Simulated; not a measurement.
## CsBr: energy along a strain

CsBr, Pm-3m, a = 4.286 Å (as given, not relaxed at this level: 1.1 GPa). The program: PBE, PAW, 420 eV, Γ-centred 6×6×6 mesh on 2 atoms, Gaussian smearing 0.05 eV; no spin polarisation. Cell vectors (Å): 4.286 0.000 0.000; 0.000 4.286 0.000; 0.000 0.000 4.286. The cell is strained by x per cent times the pattern (1 -1 0 0 0 0) in the order xx yy zz yz xz xy (engineering shears), with fractional coordinates held. y is the free energy over the start, V0 = 39.366 Å³/atom. Symmetry makes y even in x. Points with a strain past 8.5 % were computed too (2) and aren't used here.

| x (%) | y (meV/atom) |
| --- | --- |
| -5.00 | 14.98 |
| 0.00 | 0.00 |
| 1.25 | 0.92 |
| 2.50 | 3.70 |
| 3.75 | 8.37 |
| 6.25 | 23.61 |
| 7.50 | ? |

Problem. Fit y = c2 x² + c4 x⁴ to the other rows, get the stiffness along the pattern, and predict the missing energy.

Solution. Least squares on the rows shown. y = 0.58990 x² + 0.00037180 x⁴. The clamped-ion stiffness p·C·p = 2 × 5.899 eV × 160.2 / 39.366 Å³ = 48 GPa (second derivative at the start, which stands under stress). At x = 7.50 the fit asked for gives 34.36 meV/atom. The run gave 34.37 meV/atom, so the fit is 0.01 meV/atom too low, a small miss on the scale of the series.

Time and hardware: 9 of the runs behind this (PBE single point; inputs of 2 atoms) needed 2 to 4 s of wall time each (median 3.9 s), on one thread of Arm Neoverse V1. Launch command: `dft run input.yaml --threads 1 --pin off --max-ram 2560MiB --backend cpu --events-out ev --progress --plain --runs-dir out`. The hosts were shared with other jobs. The program was a development build.
